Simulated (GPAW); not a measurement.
# LuBi (P1) in GPAW: single point with PBE

Aim: the single point of LuBi with PBE.

Everything below comes from runs of GPAW 26.7.0. Logs are shortened: lines on timing, memory, paths and dates and some standing lists are left out, and cuts for length are marked. The log counts tension as positive stress, the text compression.

## 1. The cell of the first run

The typed cell holds 2 atoms: a = 4.387 Å, b = 4.387 Å, c = 4.387 Å, α = 60.00°, β = 60.00°, γ = 60.00°.

The cell comes from a database or a generator and needn't be the stable form of this composition.

## 2. Single point, PBE (atoms moved at random, drawn with an rms of 0.05 Å)

run.py

```python
from ase.dft.bandgap import bandgap
from ase.io import read, write
from ase.units import GPa
from gpaw import GPAW, PW

atoms = read('POSCAR')

calc = GPAW(mode=PW(800),
            xc='PBE',
            kpts={'size': (8, 8, 8), 'gamma': True},
            occupations={'name': 'fermi-dirac', 'width': 0.05},
            nbands=35,
            convergence={'density': 1e-05, 'energy': 1e-05},
            maxiter=150,
            txt='gpaw.txt')
atoms.calc = calc
energy = atoms.get_potential_energy()
forces = atoms.get_forces()
stress = atoms.get_stress()
calc.write('gs.gpw')
write('result.traj', atoms)
print(f'Energy: {energy:.6f} eV')
print('Forces (eV/A):')
print(forces.round(4))
print('Stress (GPa):', (stress / GPa).round(3))
print('Fermi level:', round(calc.get_fermi_level(), 4), 'eV')
print(f'Gap: {bandgap(calc)[0]:.4f} eV, direct: {bandgap(calc, direct=True)[0]:.4f} eV')
```

POSCAR

```
LuBi
1.0
    0.0000000000      3.1019669897      3.1019669897
    3.1019669897      0.0000000000      3.1019669897
    3.1019669897      3.1019669897      0.0000000000
Bi Lu
1 1
Direct
    0.0113500000     -0.0057470000     -0.0029590000
    0.5099000000      0.5068360000      0.4908530000
```

Potentials or basis: GPAW PAW data sets (gpaw-data 1.2.1), pw.

Started as:

```sh
$ OMP_NUM_THREADS=1 python run.py
```

gpaw.txt:

```text
__  _  _
 | _ |_)|_||  |
 |__||  | ||/\| - 26.7.0

Input parameters:
  mode=PW(ecut=800.0),
  convergence={'density': 1e-05, 'energy': 1e-05},
  kpts=MonkhorstPack(size=(8, 8, 8), gamma=True),
  maxiter=150,
  nbands=35,
  occupations=Occupations(name='fermi-dirac', width=0.05),
  xc=XC(name='PBE')

Diagonalizing LCAO Hamiltonian
Converting LCAO to pw mode

                Lu

       Bi

Atoms  # Å, Bohr magnetons
|   | symbol |         x |        y |        z |    initial magnetic moments |
|---|--------|-----------|----------|----------|-----------------------------|
| 0 |     Bi | -0.027006 | 0.026029 | 0.017380 | ( 0.0000,  0.0000,  0.0000) |
| 1 |     Lu |  3.094798 | 3.104303 | 3.153882 | ( 0.0000,  0.0000,  0.0000) |

Unit cell  # Å
| periodic |        x |        y |        z |  lengths |    angles |
|----------|----------|----------|----------|----------|-----------|
|      yes | 0.000000 | 3.101967 | 3.101967 | 4.386844 | 60.000000 |
|      yes | 3.101967 | 0.000000 | 3.101967 | 4.386844 | 60.000000 |
|      yes | 3.101967 | 3.101967 | 0.000000 | 4.386844 | 60.000000 |

Number of symmetries: 1
Symmetry operations  # r_c * U_cc + t_c -> r_c
|   | kind |            matrix            |
|---|------|------------------------------|
| 0 |  E   |  1, 0, 0,  0, 1, 0,  0, 0, 1 |

BZ-sampling:
  Number of BZ points: 512
  Number of IBZ points: 260

  Monkhorst-Pack size: [8, 8, 8]
  Monkhorst-Pack shift: [0.0625, 0.0625, 0.0625]

K-points  # in reciprocal-cell coordinates
|     |                                coordinates |     weight |
|-----|--------------------------------------------|------------|
|   0 | (  0.00000000,   0.00000000,   0.00000000) | 0.00195312 |
|   1 | (  0.00000000,   0.00000000,   0.12500000) | 0.00390625 |
|   2 | (  0.00000000,   0.00000000,   0.25000000) | 0.00390625 |
|   3 | (  0.00000000,   0.00000000,   0.37500000) | 0.00390625 |
|   4 | (  0.00000000,   0.00000000,   0.50000000) | 0.00195312 |
|   5 | (  0.00000000,   0.12500000,  -0.37500000) | 0.00390625 |
|   6 | (  0.00000000,   0.12500000,  -0.25000000) | 0.00390625 |
|   7 | (  0.00000000,   0.12500000,  -0.12500000) | 0.00390625 |
|   8 | (  0.00000000,   0.12500000,   0.00000000) | 0.00390625 |
|   9 | (  0.00000000,   0.12500000,   0.12500000) | 0.00390625 |
| ... |                                            |            |
| 259 | (  0.50000000,   0.50000000,   0.50000000) | 0.00195312 |

Plane wave coefficients: 3119
Cutoff: 800.0 eV

Spin-components: 1 (collinear spins)
Bands:           35
Projectors:      14
Spin-degeneracy: 2
Datatype:        complex128

Density:
  Valence electrons: 40.0
  Components: 1
  Grid points: [30 30 30]
  Charge: 0.0  # |e|

Potential:
  Grid points: [30 30 30]

species:
  Bi:
    name:    Bismuth
    Z:       83.0
    valence: 15
    core:    68
    charge:  0.0  # [|e|]
    compensation charges:
      type: gauss
      rc: 0.38  # [Å]
      lmax: 2
    cutoffs:
      filter: 2.23  # [Å]
      core: 2.33  # [Å]
    projectors
    | kind |    occ | energy [eV] | rcut [Å] |
    |------|--------|-------------|----------|
    |   6s |  2.000 |     -14.385 |    1.286 |
    |   6p |  3.000 |      -4.580 |    1.275 |
    |   5d | 10.000 |     -27.119 |    1.349 |
    |    s |        |      12.827 |    1.286 |
    |    p |        |      22.631 |    1.275 |
    |    d |        |       0.093 |    1.349 |

    Using partial waves for Bi as LCAO basis

  Lu:
    name:    Lutetium
    Z:       71.0
    valence: 25
    core:    46
    charge:  0.0  # [|e|]
    compensation charges:
      type: gauss
      rc: 0.35  # [Å]
      lmax: 2
    cutoffs:
      filter: 1.17  # [Å]
      core: 1.59  # [Å]
    projectors
    | kind |    occ | energy [eV] | rcut [Å] |
    |------|--------|-------------|----------|
    |   5s |  2.000 |     -61.058 |    1.164 |
    |   6s |  2.000 |      -4.659 |    1.164 |
    |   5p |  6.000 |     -31.661 |    1.164 |
    |   6p |  0.000 |      -1.345 |    1.164 |
    |   5d |  1.000 |      -1.749 |    1.164 |
    |   4f | 14.000 |      -9.614 |    1.164 |
    |    d |        |      25.463 |    1.164 |
    |    f |        |      17.597 |    1.164 |

    Using partial waves for Lu as LCAO basis

Reference energy: -981135.618100  # eV

eigensolver:
  PPCG
  Converge bands: occupied
  niter=2

density mixing:
  MSR1-Mixer
  Pratt-step length: 0.05
  Maximum mixing coefficient: 0.75
  Old densities: 10
  SVD Regularization: 0.005
  Good broyden scale: 1.0
  Trust region scale: 1.0
  Backstep threshold: 4.0
  History deletion threshold: 6.0
  Fourier metric: weight=20.0, sigma=0.015

occupation numbers:
  Fermi-Dirac:
    width: 0.0500  # eV

poisson solver:
  ecut: 6400.0  # eV

xc functional:
  name: PBE with 2 nearest neighbor stencil

convergence criteria:
- Maximum integral of absolute [dens]ity change: 1e-05 electrons / valence electron
- Maximum [total energy] change in last 3 cyles: 1e-05 eV / valence electron
- Maximum integral of absolute [eigenst]ate change: 4e-08 eV^2 / valence electron
maximum number of iterations: 150

SCF iterations
|iter     | |      energy | eigst |  dens |
|---------|-|-------------|-------|-------|
|iter:   1| |  -10.425517 | -0.51 |       |
|iter:   2| |  -10.367513 | -2.59 | -1.48 |
|iter:   3| |  -10.165332 | -1.99 | -1.51 |
|iter:   4| |  -10.172584 | -3.09 | -2.05 |
|iter:   5| |  -10.174834 | -3.60 | -2.42 |
|iter:   6| |  -10.175740 | -4.43 | -2.83 |
|iter:   7| |  -10.175763 | -6.02 | -4.01 |
|iter:   8| |  -10.175765c| -6.83 | -4.35 |
|iter:   9| |  -10.175765c| -8.12c| -5.01c|

Converged in 9 steps
Energy contributions relative to reference atoms: (reference = -981135.618100)

Energy contributions:
  Kinetic:          17.700801
  Coulomb:         -15.124085
  Zero:             -1.583146
  External:          0.000000
  Xc:              -11.167605
  Entropy:          -0.003459
  Spinorbit:         0.000000
  ----------------------------
  Free energy:     -10.177495
  Extrapolated:    -10.175765

dipole moment: (23.673649, 0.379198, 0.351283)  # |e|*Ang

Fermi level: 7.961
Eigenvalues  # (at kpt = [0.000, 0.000, 0.000])
| band index |      eig [eV] | occ [0-2] |
|------------|---------------|-----------|
|          0 |       -49.045 |     2.000 |
|        ... |               |           |
|          9 |        -3.607 |     2.000 |
|         10 |         2.345 |     2.000 |
|         11 |         2.345 |     2.000 |
|         12 |         2.345 |     2.000 |
|         13 |         2.350 |     2.000 |
|         14 |         2.377 |     2.000 |
[... 8 lines left out ...]
|         23 |         9.916 |     0.000 |
|         24 |         9.927 |     0.000 |
|        ... |               |           |
|         34 |        23.771 |     0.000 |

No gap
No difference between direct/indirect transitions

Forces  # eV/Ang
|        x |        y |        z |
|----------|----------|----------|
|  0.09138 | -0.10923 |  0.15965 |  # Bi   0
| -0.09160 |  0.10946 | -0.15997 |  # Lu   1

Stress tensor  # eV/Ang^3
|         x |         y |         z |
|-----------|-----------|-----------|
| -0.005684 | -0.000085 |  0.000124 |
| -0.000085 | -0.005764 | -0.000148 |
|  0.000124 | -0.000148 | -0.006065 |

# Writing to gs.gpw (mode='')
```

It took 5.6 min on 1 thread of Intel Xeon Platinum 8488C (Sapphire Rapids), shared host; peak memory 0.85 GiB.

Results:

| Property | Result |
| --- | --- |
| Free energy | -10.1775 eV |
| Pressure | 0.9 GPa |
| Largest force | 0.214 eV/Å |
| Band gap on the k mesh | none (metal or under the smearing width) |

Forces on the atoms (eV/Å):
```
Bi   0.091 -0.109  0.160
Lu  -0.092  0.109 -0.160
```

Caveat: one-centre terms of the f shell are cut off; spin-orbit coupling is left out, which moves the levels of the heavy elements.
